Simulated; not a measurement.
AsP: what symmetry allows forces and stress to be

```
CELL_PARAMETERS angstrom
1.88107 1.08604 3.09630
-1.88107 1.08604 3.09630
0.00000 -2.17207 3.09630
ATOMIC_POSITIONS crystal
P 0.78755 0.78755 0.78755
As 0.21245 0.21245 0.21245
```

The calculation used DFT PBE, scalar-relativistic, plane waves, PAW.

Settings: cutoff 420 eV, Γ-centred mesh 15×15×15 on the computed 2-atom cell, Gaussian smearing of 0.10 eV; no spin polarisation.

This distorted cell has space group R3m, with 6 operations.

Problem. Without a calculation: in which directions can each atom feel a force?

Solution. A force must be left unchanged by every operation that keeps its atom in place, so it lies in the space that those operations leave fixed. Atoms that the group maps onto each other feel forces of one size.
```tsv
atom	site symmetry	operations at the site	equivalent to atom	allowed force (Cartesian)
P1	3m	6	1	along (0.00, 0.00, 1.00)
As2	3m	6	2	along (0.00, 0.00, 1.00)
```

That leaves 2 independent force components of 6, tied by 1 condition that the forces sum to zero, so 1 remains. A relaxation in this cell that keeps the symmetry moves the atoms in these directions alone.

Problem. And the stress tensor?

Solution. It must be invariant under the point group, which leaves 2 independent components: yz, xz, xy vanish; xx = yy.

Problem. Do the computed values obey this?

Solution. Yes. Forces (eV/Å):
```
P1   0.000  0.000 -2.308
As2  0.000  0.000  2.308
```

Stress (GPa, compression positive, xx yy zz yz xz xy): 6.94 6.94 9.17 0.00 0.00 0.00. The program imposes the same operations on density, forces and stress, so this confirms the analysis and is no independent test of the calculation.

The PBE single point behind this (2 atoms in its input) needed 20 s of wall time on one thread (processor not recorded). The program was a development build.
